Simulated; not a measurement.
Field gradients of FeSi2 from run to run

Cell of run 1: a structure deposited in the COD, its atoms then relaxed with PBE in this cell.

```cif
data_structure
_symmetry_space_group_name_H-M 'P 1'
_symmetry_Int_Tables_number 1
_cell_length_a 2.6840
_cell_length_b 2.6840
_cell_length_c 5.1280
_cell_angle_alpha 90.000
_cell_angle_beta 90.000
_cell_angle_gamma 90.000
_cell_volume 36.94
loop_
_atom_site_label
_atom_site_type_symbol
_atom_site_fract_x
_atom_site_fract_y
_atom_site_fract_z
_atom_site_occupancy
Fe1 Fe 0.00000 0.00000 0.00000 1
Si2 Si 0.50000 0.50000 0.27293 1
Si3 Si 0.50000 0.50000 0.72707 1
```

Atom numbers follow the list; atoms alike are taken as one site, whose name carries the number of the first.

All runs are DFT with the program (plane waves and PAW, scalar-relativistic unless spin–orbit coupling is named, Γ-centred meshes, Fermi–Dirac smearing where given) in this cell. Start moments of run 1 as typed (μB): 3 on each Fe, none on the rest.

Run 1: PBE, with a start moment, atoms relaxed; 420 eV, 17×17×9 k-points, smearing 0.05 eV.
Run 2: r2SCAN, with a start moment, at the relaxed atoms; 500 eV, 17×17×9 k-points, smearing 0.05 eV.
Run 3: LDA, with a start moment, at the relaxed atoms; 420 eV, 17×17×9 k-points, smearing 0.05 eV.

```csv
run,Fe V_zz (η),Si V_zz (η),absolute moment (μB)
1,-4.11 (0.00),-2.88 (0.00),0.0
```

The results of the other runs, out of order. V_zz in 10²¹ V/m².

```json
{"result": "A", "Fe V_zz (η)": "-3.87 (0.00)", "Si V_zz (η)": "-2.88 (0.00)", "absolute moment (μB)": "0.0"}
{"result": "B", "Fe V_zz (η)": "-5.00 (0.00)", "Si V_zz (η)": "-2.97 (0.00)", "absolute moment (μB)": "0.2"}
```

(1) Which result belongs to which run?

Answers

(1) A is run 3, B is run 2. The absolute moment differs between the runs, so they don't all stand in one spin state.

With these PAW files V_zz is typically within 2 to 3 % of all-electron values, but misses above 10 % occur on Fe. The magnetic order is the one that the run reached from its start moments, not necessarily the measured one (the real compound may not order at all). In run 2 the program didn't check the stability of the electronic state in full, so a lower one may lie near. In runs 1, 2, 3 there is no gap above 0.1 eV, so the gradients can move by 10 % or more with the k-mesh. In runs 1, 3 the start moments die out. In runs 2, 3 the atoms aren't at the calculated equilibrium (largest force 0.33, 0.37 eV/Å). The cell isn't the equilibrium one in run 3 (calculated pressure -6 GPa), and the entry's cell may itself be off. Run 2: The run lost most of its start moments on Fe; a state with other moments may lie lower.

Timing: 3 timed runs behind this (inputs of 3 atoms) needed 5.4 to 12 s of wall time each, on 4 threads of Intel Xeon 6975P-C (Granite Rapids). Launch command: `dft run input.yaml --threads 4 --pin off --max-ram 8192MiB --backend cpu --events-out ev --progress --plain --runs-dir out`. The hosts were shared, so the times are rough. The program was a development build.
